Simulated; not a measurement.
CrB4:

```xyz
5
Lattice="-1.4359 2.3741 2.7428 1.4359 -2.3741 2.7428 1.4359 2.3741 -2.7428" Properties=species:S:1:pos:R:3 pbc="T T T"
Cr    0.0000    0.0000    0.0000
B     0.0000    0.9178    1.8876
B     1.4359    1.4563    0.8552
B     0.0000    0.9178    3.5980
B     1.4359    1.4563   -0.8552
```

Program: an electronic-structure code. Alike in all runs: task single point; level PBEsol; potentials or basis built-in PAW; cell as given; k mesh 9 × 9 × 9; cutoff (eV) 420; smearing fermi-dirac 0.05 eV.

Q: Order these runs on this cell by their pressure, lowest first.
A. spin collinear, program default start; fixed moment (μB) 0.0
B. spin collinear, ferromagnetic start; fixed moment (μB) 3.8
C. spin collinear, ferromagnetic start; fixed moment (μB) 4.5
D. spin collinear, ferromagnetic start; fixed moment (μB) 2.2
E. spin collinear, ferromagnetic start; fixed moment (μB) 3.0

A: A (-7.2 GPa), D (6.8 GPa), E (14.8 GPa), B (24.5 GPa), C (33.2 GPa).

Caveats: the total moment is fixed, so each spin has its own Fermi level; the PAW data sets come from PBE, with cores solved anew for the run's functional, which leaves a small shift of forces and pressure; the thresholds are loose for stress; a cell with one magnetic atom can't hold antiferromagnetic order, which such compounds often take (some runs); the pressure on the cell as given is tens of GPa (some runs).

Time and hardware: 5 timed runs behind this (PBEsol single point; inputs of 5 atoms) needed 13 to 26 s of wall time each (median 21 s), on 2 threads of Intel Xeon at 2.5 GHz (Skylake/Cascade Lake). Launch command: `dft run input.yaml --threads 2 --pin off --max-ram 5632MiB --backend cpu --events-out ev --progress --plain --runs-dir out`. The hosts were shared, and the program was a development build.
